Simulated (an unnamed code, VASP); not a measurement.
# One calculation of Sr3SnO, two programs

INCAR

```
PREC = Accurate
ENCUT = 600
EDIFF = 1E-6
ISMEAR = -1
SIGMA = 0.05
LREAL = F
LASPH = T
NELM = 100
ALGO = Normal
ISIF = 3
LWAVE = F
LCHARG = F
GGA = RE
IVDW = 12
IBRION = 2
NSW = 60
EDIFFG = -0.005
```

File KPOINTS:

```
Automatic mesh
0
Gamma
  5 5 5
```

POSCAR

```
Sr3SnO
1.0
    5.1200000000      0.0000000000      0.0000000000
    0.0000000000      5.1200000000      0.0000000000
    0.0000000000      0.0000000000      5.1200000000
Sn Sr O
1 3 1
Direct
    0.0000000000      0.0000000000      0.0000000000
    0.5000000000      0.5000000000      0.0000000000
    0.5000000000      0.0000000000      0.5000000000
    0.0000000000      0.5000000000      0.5000000000
    0.5000000000      0.5000000000      0.5000000000
```

File input.yaml:

```yaml
crystal:
  lattice:
    - [5.12, 0.0, 0.0]
    - [0.0, 5.12, 0.0]
    - [0.0, 0.0, 5.12]
  atoms:
    - { symbol: Sn, position: [0.0, 0.0, 0.0] }
    - { symbol: Sr, position: [0.5, 0.5, 0.0] }
    - { symbol: Sr, position: [0.5, 0.0, 0.5] }
    - { symbol: Sr, position: [0.0, 0.5, 0.5] }
    - { symbol: O, position: [0.5, 0.5, 0.5] }
hamiltonian:
  xc: revpbe
  pseudopotentials: { kind: paw }
  dispersion: d3bj
kpoints:
  mp_grid: { grid: [5, 5, 5] }
scf:
  occupations: { method: fermi_dirac, width: 0.05 }
output:
  forces: true
  stress: true
relax:
  f_tol: 0.01
  max_steps: 40
  cell: { stress_tol: 0.05 }
```

Alike in both runs: task relaxation of cell and atoms; functional revPBE; dispersion D3(BJ); k mesh 5 × 5 × 5; occupations fermi-dirac, width 0.05 eV; no spin polarisation.

|  | VASP | unnamed code |
| --- | --- | --- |
| version | VASP 6.6.1 | unnamed code |
| potentials or method | VASP PAW PBE potentials, release 64 (Sn_d, Sr_sv, O) | unnamed-code PAW |
| plane-wave cutoff (eV) | 600 | 420 |
| valence electrons in the cell | 50 | 50 |

```tsv
	VASP	unnamed code	unnamed code less VASP
relaxed volume (Å³/atom)	26.76	26.66	-0.099
relaxed cell length with the largest relative difference (Å)	5.114	5.108	-0.0063
```

Caveats: the PAW data sets were made with another functional, which shifts forces and pressure a little (VASP); pairwise dispersion overbinds metals, which lowers pressure and volume (VASP); the plane-wave basis is chosen anew once the cell has moved, so the energies of steps on either side of that aren't comparable (unnamed code); the PAW data sets come from PBE, with cores solved anew for the run's functional, which leaves a small shift of forces and pressure (unnamed code).

How long it took:

|  | VASP | unnamed code |
| --- | --- | --- |
| wall time | not given | 12 s |
| run on | 1 core | 2 threads |
| processor | Intel Xeon Platinum 8488C (Sapphire Rapids) | Intel Xeon at 2.5 GHz (Skylake/Cascade Lake) |
| launch command | `mpirun -np 1 vasp_std > vasp.out` | `dft run input.yaml --threads 2 --pin off --max-ram 5632MiB --backend cpu --events-out ev --progress --plain --runs-dir out` |

Each run was timed once on a host shared with other jobs, which can slow it. The unnamed code's time covers its whole relaxation, of 4 steps. The unnamed code was a development build.
